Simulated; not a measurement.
EuFe2As2:

```xyz
5
Lattice="-1.9531 1.9531 6.0624 1.9531 -1.9531 6.0624 1.9531 1.9531 -6.0624" Properties=species:S:1:pos:R:3 pbc="T T T"
Eu    0.0000    0.0000    0.0000
As    0.0000    0.0000    7.7295
As    0.0000    0.0000    4.3952
Fe    0.0000    1.9531    3.0312
Fe    1.9531    0.0000    3.0312
```

| Property | Result |
| --- | --- |
| Program | unnamed code |
| Task | relaxation of cell and atoms |
| Functional | PBE |
| Potentials or basis | built-in PAW |
| Cutoff | 420 eV (not typed: the program's choice for these potentials) |
| k mesh | 10 × 10 × 10 |
| Occupations | fermi-dirac, width 0.05 eV |
| Spin | collinear spin, ferromagnetic start |
| Starting moments | [7.0, 0.0, 0.0, 3.0, 3.0] μB |

At the start: volume 18.50 Å³/atom.

Question: Where does the relaxation end?

Answer: It ends after 9 steps and the volume is 17.01 Å³/atom (-8.1 %); space group I4/mmm (No. 139, to 0.05 Å); moment 6.83 μB per cell.

Step by step:
| step | energy change (eV) | largest force (eV/Å) | volume (Å³) |
| --- | --- | --- | --- |
| 1 | 0.0000 | 0.6651 | 92.50 |
| 2 | -0.1017 | 0.5469 | 87.16 |
| 3 | -0.1356 | 0.1224 | 86.95 |
| 4 | -0.1780 | 0.1173 | 86.45 |
| 5 | -0.2045 | 0.5548 | 85.89 |
| 6 | -0.2249 | 0.0450 | 86.05 |
| 7 | -0.2279 | 0.0064 | 85.15 |
| 8 | -0.2281 | 0.0016 | 85.06 |
| 9 | -0.2258 | 0.0014 | 85.06 |

Final structure:
```
Eu As Fe
1.0
    -1.98528    1.98528    5.39508
     1.98528   -1.98528    5.39508
     1.98528    1.98528   -5.39508
Eu As Fe
1 2 2
Direct
  0.00000 0.00000 0.00000
  0.64061 0.64061 0.00000
  0.35939 0.35939 0.00000
  0.75000 0.25000 0.50000
  0.25000 0.75000 0.50000
```

Caveat: the plane-wave basis is chosen anew once the cell has moved, so the energies of steps on either side of that aren't comparable; without U or exact exchange the f levels are misplaced, which can close gaps and shift moments and volumes; only a ferromagnetic start was run, and an antiferromagnetic order may lie lower in energy.

The PBE cell relaxation behind this (5 atoms in its input) needed 6.6 min (wall time) on 2 threads of Intel Xeon Platinum 8175M (Skylake/Cascade Lake), with a peak memory of 1.3 GiB. Command: `dft run input.yaml --threads 2 --pin off --max-ram 5632MiB --backend cpu --events-out ev --progress --plain --runs-dir out`. The host was shared, so the time is rough. The program was a development build.
